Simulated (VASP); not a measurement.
A calculation with VASP 6.6.1 of Sb2Ru (native input, structure from a POSCAR):

File INCAR:

```
PREC     = Accurate       # precision mode
ENCUT    = 520            # plane-wave cutoff, eV
EDIFF    = 1E-7           # SCF threshold, eV
ISMEAR   = 0              # smearing method
SIGMA    = 0.02           # smearing width, eV
LREAL    = F              # projectors in reciprocal space
LASPH    = T              # aspherical terms in the spheres
NELM     = 80             # most SCF steps
ALGO     = Normal         # electronic algorithm
ISIF     = 2              # what is computed and relaxed
LWAVE    = F              # write WAVECAR
LCHARG   = F              # write CHGCAR
GGA      = PS             # functional
NBANDS   = 33             # bands
```

The input KPOINTS:

```
Automatic mesh
0
Gamma
  5 4 8
```

POSCAR

```
Sb2Ru
1.0
    5.9514000000      0.0000000000      0.0000000000
    0.0000000000      6.6743000000      0.0000000000
    0.0000000000      0.0000000000      3.1790000000
Sb Ru
4 2
Direct
    0.3188000000      0.8590000000      0.5000000000
    0.6812000000      0.1410000000      0.5000000000
    0.8188000000      0.6410000000      0.0000000000
    0.1812000000      0.3590000000      0.0000000000
    0.5000000000      0.5000000000      0.5000000000
    0.0000000000      0.0000000000      0.0000000000
```

Potentials or basis: VASP PAW PBE potentials, release 54 (Sb, Ru_pv).

The run is started by

```sh
$ cat potpaw_PBE.54/Sb/POTCAR potpaw_PBE.54/Ru_pv/POTCAR > POTCAR
$ mpirun -np 1 vasp_std > vasp.out
```

Problem. Write the same calculation in another form: ASE script, structure from a P1 CIF.

Solution. As run:

File run.py:

```python
from ase.calculators.vasp import Vasp
from ase.dft.bandgap import bandgap
from ase.io import read

atoms = read('Sb2Ru.cif')
calc = Vasp(
    directory='calc',
    xc='pbesol',
    pp='PBE',
    setups='recommended',
    pp_version='54',
    prec='Accurate',
    encut=520,
    ediff=1e-07,
    ismear=0,
    sigma=0.02,
    lreal=False,
    lasph=True,
    nelm=100,
    algo='Fast',
    isif=2,
    lwave=False,
    lcharg=False,
    kpts=[5, 4, 8],
    gamma=True,
)
atoms.calc = calc

print('energy (eV):', atoms.get_potential_energy())
print('free energy (eV):', atoms.get_potential_energy(force_consistent=True))
print('forces (eV/A):')
print(atoms.get_forces())
print('stress (eV/A^3, Voigt):', atoms.get_stress())
print('Fermi level (eV):', calc.get_fermi_level())
gap, top, bottom = bandgap(calc)
print('band gap (eV):', gap, 'from (spin, k, band)', top, 'to', bottom)
```

File Sb2Ru.cif:

```cif
data_Sb2Ru
_cell_length_a 5.95140000
_cell_length_b 6.67430000
_cell_length_c 3.17900000
_cell_angle_alpha 90.00000000
_cell_angle_beta 90.00000000
_cell_angle_gamma 90.00000000
_space_group_name_H-M_alt 'P1'
_space_group_name_Hall 'P 1'
_space_group_IT_number 1
loop_
_space_group_symop_operation_xyz
'x,y,z'
loop_
_atom_site_label
_atom_site_type_symbol
_atom_site_symmetry_multiplicity
_atom_site_Wyckoff_symbol
_atom_site_fract_x
_atom_site_fract_y
_atom_site_fract_z
_atom_site_occupancy
Sb1 Sb 1 a 0.3188000000 0.8590000000 0.5000000000 1
Sb2 Sb 1 a 0.6812000000 0.1410000000 0.5000000000 1
Sb3 Sb 1 a 0.8188000000 0.6410000000 0.0000000000 1
Sb4 Sb 1 a 0.1812000000 0.3590000000 0.0000000000 1
Ru1 Ru 1 a 0.5000000000 0.5000000000 0.5000000000 1
Ru2 Ru 1 a 0.0000000000 0.0000000000 0.0000000000 1
```

Potentials or basis: VASP PAW PBE potentials, release 54 (Sb, Ru_pv).

The run is started by

```sh
$ python run.py
```

Both were run:

|  | native input, structure from a POSCAR | ASE script, structure from a P1 CIF |
| --- | --- | --- |
| Pressure | -0.3 GPa | -0.3 GPa |
| Largest force | 0.208 eV/Å | 0.208 eV/Å |
| Band gap on the k mesh | 0.12 eV, indirect (least direct gap 0.47 eV) | 0.12 eV, indirect (least direct gap 0.47 eV) |

Keys that steer only the numerical path or the files written may differ.

Caveat: the PAW data sets were made with another functional, which shifts forces and pressure a little; spin-orbit coupling is left out, which moves the levels of the heavy elements; an odd mesh through Γ misses points on the zone boundary, where band edges often lie.

Of two timed runs behind this (PBEsol single point; inputs of 6 atoms), the shorter needed 2.2 min of wall time and the longer 2.8 min, on one MPI rank of AMD EPYC 7R43 (Zen 3). The hosts were shared with other jobs.
